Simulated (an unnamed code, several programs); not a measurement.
A 7-atom cell of MgScAlO4 (R3m) from a materials database, relaxed with PBE in the unnamed code (plane waves, PAW): it is trigonal, R3m (No. 160); a = 3.267 Å, c = 25.070 Å in the conventional setting, 11.04 Å³ an atom. Mg has 4 O at 1.97–2.00 Å; Sc has 6 O at 2.15 Å; Al has 5 O at 1.87–1.89 Å; O has 3 Al at 1.89 Å; O has 1 Al at 1.88 Å and 3 Mg at 1.97 Å; O has 1 Mg at 2.00 Å and 3 Sc at 2.15 Å; O has 1 Al at 1.87 Å and 3 Sc at 2.15 Å. The cell was then scaled with its shape and fractional coordinates held, which makes it stiffer than a relaxed compression. Calculated for a static, non-magnetic cell.

```
V (Å³/atom)  E (meV/atom)
     10.374         23.14
     10.705          5.50
     11.036          0.00
     11.698         18.91
```

Problem. Pass a cubic E = c₀ + c₁u + c₂u² + c₃u³, with u = V − 10.953 Å³, through these points.

Solution. c₀ = 0.33, c₁ = -8.035, c₂ = 49.838, c₃ = -7.4797 (meV and Å³).

Problem. Where is the minimum, and what bulk modulus follows?

Solution. dE/du = 0 at u = +0.082, so V₀ = 11.04 Å³. B = V₀ d²E/dV² = 11.04 × (2c₂ + 6c₃u) = 11.04 × 95.990 = 1059 meV/Å³, and 1 meV/Å³ is 0.16022 GPa: 170 GPa. A third-order Birch-Murnaghan fit to all five points gives 11.04 Å³ and 168 GPa.

Problem. Predict the energy and the pressure at the withheld volume, 11.367 Å³.

Solution. With u = +0.414: E ≈ 5.01 meV and P = −dE/dV ≈ -4.71 GPa. The run gives 4.98 meV and, from its stress, -4.68 GPa.

Timing: 5 of the runs behind this (PBE single point; inputs of 7 atoms) needed 3.2 to 3.6 s of wall time each (median 3.5 s), on 2 threads of Intel Xeon 6975P-C (Granite Rapids). Launch command: `dft run input.yaml --threads 2 --pin off --max-ram 3686MiB --backend cpu --events-out ev --progress --plain --runs-dir out`. The hosts were shared, and the unnamed code was a development build.
